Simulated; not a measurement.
## TiClO: relaxation

The input file (plane waves):

```yaml
crystal:
  lattice:
    - [3.82602145, 0.0, 0.0]
    - [0.0, 3.39652881, 0.0]
    - [0.0, 0.0, 8.13004293]
  atoms:
    - { symbol: O, position: [0.75, 0.75, 0.9446] }
    - { symbol: O, position: [0.25, 0.25, 0.0554] }
    - { symbol: Cl, position: [0.25, 0.25, 0.66804] }
    - { symbol: Cl, position: [0.75, 0.75, 0.33196] }
    - { symbol: Ti, position: [0.25, 0.75, 0.88068] }
    - { symbol: Ti, position: [0.75, 0.25, 0.11932] }
kpoints:
  mp_grid: { grid: [6, 6, 3], shift: [0, 0, 0] }
magnetization:
  spin_polarized: true
scf:
  occupations: { method: fermi_dirac, width: 0.0214 }
  lower_state_search: "off"
hamiltonian:
  pseudopotentials: { kind: paw }
  xc: pbe
  hubbard:
    projectors: all-electron-ortho-atomic
    sites: [{ species: Ti, l: d, u_eff: 4.59 }]
basis:
  ecutwfc: 420
  fft_grid_basis: typed
relax:
  max_steps: 80
  cell: { p_target: 0.0 }
output:
  forces: true
  stress: true
  eigenvalues: true
  bader: true
  populations: true
  elf: true
  write_potential: true
  volumetric_format: npy
  dos:
    e_range: [-12, 8]
    de: 0.05
    projected: { site_lists: { Cl: [Cl], O: [O], Ti: [Ti] } }
checkpoint:
  read: saved_state
```

The command:

```bash
dft run input.yaml --threads 2 --pin off --max-ram 4096MiB --backend cpu --events-out ev --progress --plain --runs-dir out
```

Origin of the cell: a database entry, scaled a little.

The saved state is a converged single point of the same cell, with its larger moments on Ti5 up, Ti6 up.

Steps («new basis» is an SCF on plane waves selected anew at the same cell):

```csv
step,ΔF (meV/atom),max force component (eV/Å),P (GPa),volume (Å³),SCF iterations,step was
1,0.0,0.191,3.75,105.65,7,accepted
2,-10.1,0.228,0.60,114.71,10,accepted
3,-13.3,0.068,0.03,113.80,7,accepted
4,-13.3,0.024,0.00,114.20,6,accepted
5,-13.3,0.014,0.01,114.51,7,accepted
6,-13.3,0.002,0.01,114.58,6,accepted
7,-16.9,0.001,0.31,114.58,7,new basis
8,-17.0,0.034,0.09,116.49,6,accepted
9,-16.7,0.012,0.11,118.23,7,accepted
10,-16.6,0.005,-0.08,118.64,6,accepted
11,-16.7,0.000,0.00,118.47,6,accepted
12,-17.9,0.000,0.04,118.47,6,new basis
13,-17.8,0.003,0.03,119.55,7,accepted
14,-17.7,0.001,0.01,120.13,7,accepted
15,-17.6,0.001,0.00,120.42,8,accepted
16,-18.1,0.001,0.01,120.42,6,new basis
17,-18.0,0.002,0.00,121.18,7,accepted
18,-17.9,0.001,0.01,121.39,9,accepted
19,-18.1,0.001,0.01,121.39,5,new basis
```

The starting structure.

Space group Pmmn (No. 59); the run's cell has a = 3.826 Å, b = 3.397 Å, c = 8.130 Å, α = 90.00°, β = 90.00°, γ = 90.00°. Shortest distances: O–Ti 1.98 Å, Cl–Ti 2.42 Å, O–O 2.71 Å, Cl–O 3.15 Å, Ti–Ti 3.21 Å, Cl–Cl 3.40 Å.

The relaxed structure.

Space group Pmmn (No. 59); the run's cell has a = 3.840 Å, b = 3.522 Å, c = 8.976 Å, α = 90.00°, β = 90.00°, γ = 90.00°. Shortest distances: O–Ti 2.00 Å, Cl–Ti 2.46 Å, O–O 2.73 Å, Cl–O 3.10 Å, Ti–Ti 3.24 Å, Cl–Cl 3.52 Å.

```yaml
crystal:
  lattice:
    - [3.83965, 0.00000, 0.00000]
    - [0.00000, 3.52244, 0.00000]
    - [0.00000, 0.00000, 8.97564]
  atoms:
    - { symbol: O, position: [0.75000, 0.75000, 0.95392] }
    - { symbol: O, position: [0.25000, 0.25000, 0.04608] }
    - { symbol: Cl, position: [0.25000, 0.25000, 0.70078] }
    - { symbol: Cl, position: [0.75000, 0.75000, 0.29922] }
    - { symbol: Ti, position: [0.25000, 0.75000, 0.89281] }
    - { symbol: Ti, position: [0.75000, 0.25000, 0.10719] }
```

- Free energy lowered by: 18.1 meV/atom
- Volume change: 14.90 %
- Final pressure: 0.01 GPa
- Relaxation steps listed: 19
- Gap on the mesh: 2.84 eV
- Site moments at the end (small spheres, which read low): Ti5 +0.7, Ti6 +0.7 μB
- Total moment: 2.00 μB

Caveats: no dispersion correction, so spacings can come out too large where layers or molecules are weakly bound; the magnetic state was chosen at the start cell and may not be the lowest after relaxing; the relaxation held the start's symmetry, so the end may be a saddle point.

It ran for 2.9 min on 2 threads of Arm Neoverse V2, with other jobs on the host, peak memory 0.6 GiB, from a saved density.
